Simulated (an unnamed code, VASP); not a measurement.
# V4GaSe8 in two plane-wave programs

Wanted: the spread between two codes on one cell, functional and k mesh. The cell is taken from a series of runs on this material, whose earlier steps may have relaxed, scaled, displaced or heated it; both programs get it as it stands.

Main program and level: unnamed code; plane waves, with VASP 6.6.1 beside it; r2SCAN with D4.

### Step 1. The starting structure

Symmetry: F-43m, No. 216, cubic system. The conventional cell has a = 10.135 Å, b = 10.135 Å, c = 10.135 Å, α = 90.00°, β = 90.00°, γ = 90.00°. Nearest to V lie 6 Se at 2.42 to 2.68 Å. Ga has 4 Se at 2.39 Å nearest. Nearest to Se lie 3 V at 2.42 Å. Nearest to Se lie 1 Ga at 2.39 Å and 3 V at 2.68 Å. Farther neighbours and most contacts between anions are not listed.

### Step 2. The unnamed code: relaxation of cell and atoms, r2SCAN with D4

The unnamed code runs on its PAW soft_1 files.

The relaxed volume is the usual yardstick between codes: in a stiff, nearly cubic crystal its relative difference is about their pressure difference at one cell divided by the bulk modulus.

input.yaml reads:

```yaml
crystal:
  lattice:
    - [0.0, 5.0675, 5.0675]
    - [5.0675, 0.0, 5.0675]
    - [5.0675, 5.0675, 0.0]
  atoms:
    - { symbol: V, position: [0.6034, 0.6034, 0.6034], spin: 2.0 }
    - { symbol: V, position: [0.1898, 0.6034, 0.6034], spin: 2.0 }
    - { symbol: V, position: [0.6034, 0.6034, 0.1898], spin: 2.0 }
    - { symbol: V, position: [0.6034, 0.1898, 0.6034], spin: 2.0 }
    - { symbol: Ga, position: [0.0, 0.0, 0.0] }
    - { symbol: Se, position: [0.3678, 0.3678, 0.3678] }
    - { symbol: Se, position: [0.8966, 0.3678, 0.3678] }
    - { symbol: Se, position: [0.3678, 0.3678, 0.8966] }
    - { symbol: Se, position: [0.3678, 0.8966, 0.3678] }
    - { symbol: Se, position: [0.8637, 0.8637, 0.8637] }
    - { symbol: Se, position: [0.4089, 0.8637, 0.8637] }
    - { symbol: Se, position: [0.8637, 0.8637, 0.4089] }
    - { symbol: Se, position: [0.8637, 0.4089, 0.8637] }
magnetization:
  spin_polarized: true
kpoints:
  mp_grid: { grid: [5, 5, 5] }
scf:
  occupations: { method: fermi_dirac, width: 0.05 }
hamiltonian:
  xc: r2scan
  pseudopotentials: { kind: paw, paw: { folder: soft_1 } }
  dispersion: d4
relax:
  f_tol: 0.01
  max_steps: 60
  cell: { stress_tol: 0.02 }
output:
  forces: true
  stress: true
```

Command:

```
dft run input.yaml --threads 4 --pin off --max-ram 8192MiB --backend cpu --events-out ev --progress --plain --runs-dir out
```

Numbers of over 12 decimals in the logs are rounded to 6 here.

What it wrote:

```text
Engine: dft, aarch64-unknown-linux-gnu
Pseudopotentials: kind: paw
Pseudopotential: V, paw, valence charge 13, recommended cutoff 500 eV (meta_gga), soft_1/V.paw
Pseudopotential: Ga, paw, valence charge 13, recommended cutoff 500 eV (meta_gga), soft_1/Ga.paw
Pseudopotential: Se, paw, valence charge 16, recommended cutoff 500 eV (meta_gga), soft_1/Se.paw
Functional definition: r2SCAN
  parameter k0 = 0.174
  parameter k1 = 0.065
  parameter a1 = 4.9479
  exchange = r2scan_x(k0 = k0, k1 = k1, a1 = a1)
  correlation = r2scan_c
Crystal: 13 atoms, lattice volume = 260.262 Å³
Basis set: ecut = 500 eV, 6615 PW (Γ), exchange–correlation on 216×216×216 points (64 copies of the dense FFT grid, shifted against one another)
Bands: 121, of which v1, the nominal top of the filled ones, is band 97 counted from 1 (96 counted from 0)
Symmetry: 24 space group operations
Space group: F-43m (ITA 216), of the structure as read, at distance tolerance 6.4e-5 Å
Magnetic group: BNS 216.74 (UNI 1576), of the structure as read, at distance tolerance 6.4e-5 Å
k-points: 10 of 125 (time reversal used)
Non-local potential: V, projectors of the file, l = 0: 3, l = 1: 2, l = 2: 3, l = 3: 1
Non-local potential: Ga, projectors of the file, l = 0: 2, l = 1: 2, l = 2: 3, l = 3: 1
Non-local potential: Se, projectors of the file, l = 0: 2, l = 1: 2, l = 2: 3, l = 3: 1
PAW form: soft (Blöchl's): semilocal exchange-correlation on the pseudo side does not see the compensation charge
PAW frozen core: V, regenerated for the run's functional (the file was generated under x = pbe(κ = 0.804, μ = 0.219515), c = pbe(β = 0.066725))
PAW frozen core: Ga, regenerated for the run's functional (the file was generated under x = pbe(κ = 0.804, μ = 0.219515), c = pbe(β = 0.066725))
PAW frozen core: Se, regenerated for the run's functional (the file was generated under x = pbe(κ = 0.804, μ = 0.219515), c = pbe(β = 0.066725))
PAW one-centre angular grid: V, 590 points (default); XC on 160 Gauss nodes
PAW one-centre angular grid: Ga, 590 points (default); XC on 160 Gauss nodes
PAW one-centre angular grid: Se, 590 points (default); XC on 160 Gauss nodes
Initial density: superposition of atomic densities (chi_scale 0.1, normalization cell, long waves kept (reshape's long-wave potential 0.03 eV rms))
Starting moments: Σ|m| = 8 μB on 4 of 13 sites
Initial wavefunctions: pseudopotential atomic-orbital guess
Functional: x = r2scan, c = r2scan; τ floored in thin density (d = 2e-4 eV/Å³)
SCF iter   1: F=—  HF=-59297.588469 eV  |F-HF|=—  |Δ(HF+E_count)|=         —  Δρ=3.02e-2 (↑2.59e-2 ↓3.02e-2)  dr2=1.77e1  dr2_τ=6.05e-2  dr2_m=3.36e-1  M=5.340 μB ∫|m|=8.220 μB  β_m=0.90  ethr=3.10e-3  ⟨swp⟩=5.9  Hψ=8204  notcnv=0  defer=19
Mixer restart at iter 1: flushing history
preconditioner: auto → Kerker (q_TF=auto, 2.596 Å⁻¹)  [metal: Δε(μ)=0.080 eV  Ē_g=10.116 eV  σ=0.050 eV  W_gap=0.37  n_scr=64 (ndim 8)  ℏωp=20.7 eV  f_vac=0.010  D(μ)=5.01/eV (n_scr^D=26)]
spin=Collinear: Kerker preconditioning applied to the charge; magnetization (m = ρ↑ − ρ↓) channel mixes plain (no charge-response kernel on spin).
SCF iter   2: F=—  HF=-59298.490712 eV  |F-HF|=—  |Δ(HF+E_count)|=   9.02e-1  Δρ=2.14e-2 (↑2.09e-2 ↓2.14e-2)  dr2=1.32e1  dr2_τ=8.06e-3  dr2_m=2.66e-2  M=5.242 μB ∫|m|=8.462 μB  β_m=0.30  ethr=3.10e-3  ⟨swp⟩=2.0  Hψ=3010  notcnv=0  defer=230  κ⁻¹=1.0e0(r=1)
SCF iter   3: F=—  HF=-59295.250669 eV  |F-HF|=—  |Δ(HF+E_count)|=    3.24e0  Δρ=2.18e-2 (↑2.18e-2 ↓2.03e-2)  dr2=2.99e0  dr2_τ=1.70e-2  dr2_m=9.28e-1  M=5.026 μB ∫|m|=8.921 μB  β_m=0.30  ethr=3.10e-3  ⟨swp⟩=3.2  Hψ=4384  notcnv=0  defer=230  κ⁻¹=1.4e-2(r=2)
SCF iter   4: F=—  HF=-59294.848918 eV  |F-HF|=—  |Δ(HF+E_count)|=   4.02e-1  Δρ=1.85e-2 (↑1.55e-2 ↓1.85e-2)  dr2=7.09e-1  dr2_τ=2.56e-2  dr2_m=5.64e-1  M=5.035 μB ∫|m|=8.665 μB  β_m=0.94  ethr=1.55e-3  ⟨swp⟩=2.5  Hψ=3233  notcnv=0  defer=213  κ⁻¹=9.7e-3(r=3)
SCF iter   5: F=—  HF=-59297.031574 eV  |F-HF|=—  |Δ(HF+E_count)|=    2.18e0  Δρ=6.70e-3 (↑6.70e-3 ↓4.77e-3)  dr2=4.51e-1  dr2_τ=2.35e-3  dr2_m=9.79e-3  M=5.048 μB ∫|m|=7.998 μB  β_m=1.00  ethr=3.68e-4  ⟨swp⟩=3.1  Hψ=4839  notcnv=0  defer=213  κ⁻¹=6.9e-3(r=4)
SCF iter   6: F=—  HF=-59297.190916 eV  |F-HF|=—  |Δ(HF+E_count)|=   1.59e-1  Δρ=3.24e-3 (↑2.89e-3 ↓3.24e-3)  dr2=1.34e-1  dr2_τ=4.04e-4  dr2_m=7.63e-4  M=5.014 μB ∫|m|=7.636 μB  β_m=1.00  ethr=2.34e-4  ⟨swp⟩=2.4  Hψ=3907  notcnv=0  defer=217  κ⁻¹=1.2e-3(r=5)
SCF iter   7: F=—  HF=-59297.295178 eV  |F-HF|=—  |Δ(HF+E_count)|=         —  Δρ=2.10e-3 (↑2.10e-3 ↓1.84e-3)  dr2=4.32e-2  dr2_τ=2.21e-4  dr2_m=2.34e-3  M=5.005 μB ∫|m|=7.278 μB  β_m=1.00  ethr=6.96e-5  ⟨swp⟩=2.0  Hψ=3821  notcnv=0  defer=215
Mixer restart at iter 7: flushing history
[...]
SCF iter  10: F=-59297.318934 eV  HF=-59297.318934 eV  |F-HF|=5.24e-9  |Δ(HF+E_count)|=   2.18e-9  Δρ=7.29e-7 (↑7.29e-7 ↓6.23e-7)  dr2=7.00e-9  dr2_τ=5.25e-11  dr2_m=6.88e-11  M=5.031 μB ∫|m|=7.361 μB  ethr=1.85e-12  ⟨swp⟩=2.0  Hψ=7412  notcnv=0
SCF 5 converged in 10 iterations: F = -59297.318934 eV  dr2 = 7.00e-9
[...]
SCF iter   7: F=—  HF=-59297.319315 eV  |F-HF|=—  |Δ(HF+E_count)|=   7.42e-8  Δρ=7.22e-7 (↑7.01e-7 ↓7.22e-7)  dr2=3.33e-9  dr2_τ=2.97e-10  dr2_m=4.30e-12  M=5.031 μB ∫|m|=7.361 μB  β_m=1.00  ethr=4.31e-12  ⟨swp⟩=2.4  Hψ=3533  notcnv=0  κ⁻¹=3.3e-6(r=6)
SCF iter   8: F=—  HF=-59297.319315 eV  |F-HF|=—  |Δ(HF+E_count)|=   3.48e-8  Δρ=1.91e-7 (↑1.90e-7 ↓1.91e-7)  dr2=4.86e-10  dr2_τ=6.06e-12  dr2_m=6.70e-12  M=5.031 μB ∫|m|=7.361 μB  β_m=1.00  ethr=1.72e-12  ⟨swp⟩=2.1  Hψ=4399  notcnv=0  κ⁻¹=1.1e-6(r=7)
SCF iter   9: F=—  HF=-59297.319315 eV  |F-HF|=—  |Δ(HF+E_count)|=  4.37e-11  Δρ=1.21e-7 (↑9.90e-8 ↓1.21e-7)  dr2=6.89e-11  dr2_τ=2.97e-12  dr2_m=2.14e-12  M=5.031 μB ∫|m|=7.361 μB  β_m=1.00  ethr=1.00e-12  ⟨swp⟩=2.0  Hψ=2931  notcnv=0  κ⁻¹=8.1e-7(r=8)
SCF iter  10: F=—  HF=-59297.319315 eV  |F-HF|=—  |Δ(HF+E_count)|=  1.53e-10  Δρ=5.21e-8 (↑4.17e-8 ↓5.21e-8)  dr2=1.85e-11  dr2_τ=3.53e-13  dr2_m=6.03e-13  M=5.031 μB ∫|m|=7.361 μB  β_m=1.00  ethr=1.00e-12  ⟨swp⟩=1.5  Hψ=2435  notcnv=0  κ⁻¹=3.6e-6(r=8)
SCF iter  11: F=-59297.319315 eV  HF=-59297.319315 eV  |F-HF|=1.46e-11  |Δ(HF+E_count)|=  7.28e-12  Δρ=3.04e-8 (↑3.04e-8 ↓1.96e-8)  dr2=5.92e-12  dr2_τ=8.99e-14  dr2_m=4.83e-13  M=5.031 μB ∫|m|=7.361 μB  ethr=1.00e-12  ⟨swp⟩=4.0  Hψ=9145  notcnv=0
SCF 6 converged in 11 iterations: F = -59297.319315 eV  dr2 = 5.92e-12
relax step   6: F+E_penalty+E_count = -59297.31931542 eV  Δ(F+E_penalty+E_count) = -3.810e-4 eV  max|allowed force component| = 1.390e-3 eV/Å  Δτ_max = 0.0000 Å  P = +0.012 GPa  Ω = 261.963 Å³  stress off target by 1.22e-2 GPa  SCF on the basis re-selected at this cell (its energy is not comparable with the rows above)  (11 SCF iters)
basis re-selected at this cell: Δ(F+E_penalty+E_count) = -3.810e-4 eV, ΔP = +0.001 GPa vs the last step (what re-selecting the basis moved, of the pressure what is left beyond the Pulay correction that the steps carried, after the strain that the cell walked since its last selection, with what the two solves' SCF thresholds leave and, on support functions, any second-order correction that the steps lacked; it is no m [...]
SCF converged after 11 iterations
Stability not checked: this state was not tested for a lower state beside it, because the mixer in use, unlike msr1, does not test its closes by its own steps (another_mixer; see scf.mixing.algorithm and scf.lower_state_search)
Magnetization: 5.0313 μB (99.0157 up, 93.9843 down)
Absolute magnetization: 7.3367 μB (∫|ρ↑−ρ↓|, with the PAW one-centre terms)
Spin contamination: 0.3293 ħ² per cell (⟨S²⟩ above its minimum at these occupations)
Per-site moments (μB) at R_I (Å): [(1.276910, 0.999235), (1.276910, 0.999235), (1.276910, 0.999235), (1.276910, 0.999235), (0.00179471, 0.990685), (-0.123957, 0.999235), (-0.123957, 0.999235), (-0.123957, 0.999235), (-0.123957, 0.999235), (-0.064725, 0.990685), (-0.064725, 0.990685), (-0.064725, 0.990685), (-0.064725, 0.990685)]
Free energy (F): -59297.319315 eV
Harris-Foulkes:  -59297.319315 eV  (|F-HF|=1.46e-11)
Internal energy: -59297.305420 eV  (E = F + TS)
E sigma→0 (E₀):  -59297.312368 eV
Entropy (-TS):   -0.013895 eV (-1.069 meV/atom)
Fermi energy:    10.441269 eV
--- Per-component energies (eV) ---
  E_band       = -3962.655267
  E_kinetic    = 2187.364926
  E_local      = -27318.434428  (includes V_loc(G=0)·N_el)
  E_nonlocal   = -2597.406269
  E_hartree    = 14037.606892
  E_xc         = -1150.855225
  E_vxc        = -1482.937006  (∫ρ·V_xc dr)
  E_paw        = -23682.635568  (= ΣΔE_a)
  E_vpaw       = -2911.151727  (= ΣTr[D̂ρ^β])
  E_aug_tail   = 0.002258  (compensation charges beyond the density's cutoff)
  E_vtau       = 84.693079  (kinetic-family band-sum trace: ∫τ·v_τ [+ j·A + Jᵃ·Aᵃ] dr)
  E_ewald      = -20755.335854
  E_disp       = -1.777887  (pairwise vdW)
  E_core_change = -15.834266  (= ΣΔE_core)
  E_smearing   = -0.013895  (= −TS)
  E_closure    = 0.000000  (closes the sum)
  Σ components = -59297.319315   (vs F -59297.319315, Δ=0.00e0)
--- Forces (eV/Å), atoms counted from 1 ---
  atom   1  V     -0.00138965    -0.00138965    -0.00138965
  atom   2  V     -0.00138965     0.00138965     0.00138965
  atom   3  V      0.00138965     0.00138965    -0.00138965
  atom   4  V      0.00138965    -0.00138965     0.00138965
  atom   5  Ga     0.00000000     0.00000000     0.00000000
  atom   6  Se    -0.00124225    -0.00124225    -0.00124225
  atom   7  Se    -0.00124225     0.00124225     0.00124225
  atom   8  Se     0.00124225     0.00124225    -0.00124225
  atom   9  Se     0.00124225    -0.00124225     0.00124225
  atom  10  Se     0.00110962     0.00110962     0.00110962
  atom  11  Se     0.00110962    -0.00110962    -0.00110962
  atom  12  Se    -0.00110962    -0.00110962     0.00110962
  atom  13  Se    -0.00110962     0.00110962    -0.00110962
  max |Σ_I F_I| component: 4.36e-17 eV/Å
--- Stress (GPa, compression-positive) ---
        0.012157      -0.000000      -0.000000
       -0.000000       0.012157       0.000000
       -0.000000       0.000000       0.012157
  P = ⅓ Tr σ = 0.0122 GPa (0.122 kbar)
--- Relaxed structure (5 steps of the walk, 5 accepted, 1 SCFs on fresh bases) ---
  F+E_penalty+E_count = -59297.31931542 eV   max|allowed force component| = 1.390e-3 eV/Å   (the final SCF, on the basis selected at the relaxed cell)
  cell:  # Å, volume = 261.9633 Å³
    - [0, 5.078516, 5.078516]
    - [5.078516, 0, 5.078516]
    - [5.078516, 5.078516, 0]
  atoms:
    - { symbol: V, position: [0.604218, 0.604218, 0.604218] }
    - { symbol: V, position: [0.187345, 0.604218, 0.604218] }
    - { symbol: V, position: [0.604218, 0.604218, 0.187345] }
    - { symbol: V, position: [0.604218, 0.187345, 0.604218] }
    - { symbol: Ga, position: [-3.0282448444056434e-19, 0, 3.5878118265240766e-19] }
    - { symbol: Se, position: [0.368798, 0.368798, 0.368798] }
    - { symbol: Se, position: [0.893607, 0.368798, 0.368798] }
    - { symbol: Se, position: [0.368798, 0.368798, 0.893607] }
    - { symbol: Se, position: [0.368798, 0.893607, 0.368798] }
    - { symbol: Se, position: [0.863484, 0.863484, 0.863484] }
    - { symbol: Se, position: [0.409549, 0.863484, 0.863484] }
    - { symbol: Se, position: [0.863484, 0.863484, 0.409549] }
    - { symbol: Se, position: [0.863484, 0.409549, 0.863484] }
```

It took 6.1 min on 4 threads of Arm Neoverse V1, shared host; peak memory 1.9 GiB.

(Continued in part 2 of 2.)

[Lines on the potential files, build, host, timing and source positions are cut from VASP's logs without a mark.]

[Logs are printed without paths, hosts, clocks, repeated set-up lines and the standing remarks that a program may print on its own settings, such as how far it seeks lower states.]

[Hosts, paths, dates, database ids (printed as entryN), source tags and the programs' standing remarks are cut or masked in the printed files.]

[VASP runs that did not converge can be left out without a line of their own.]
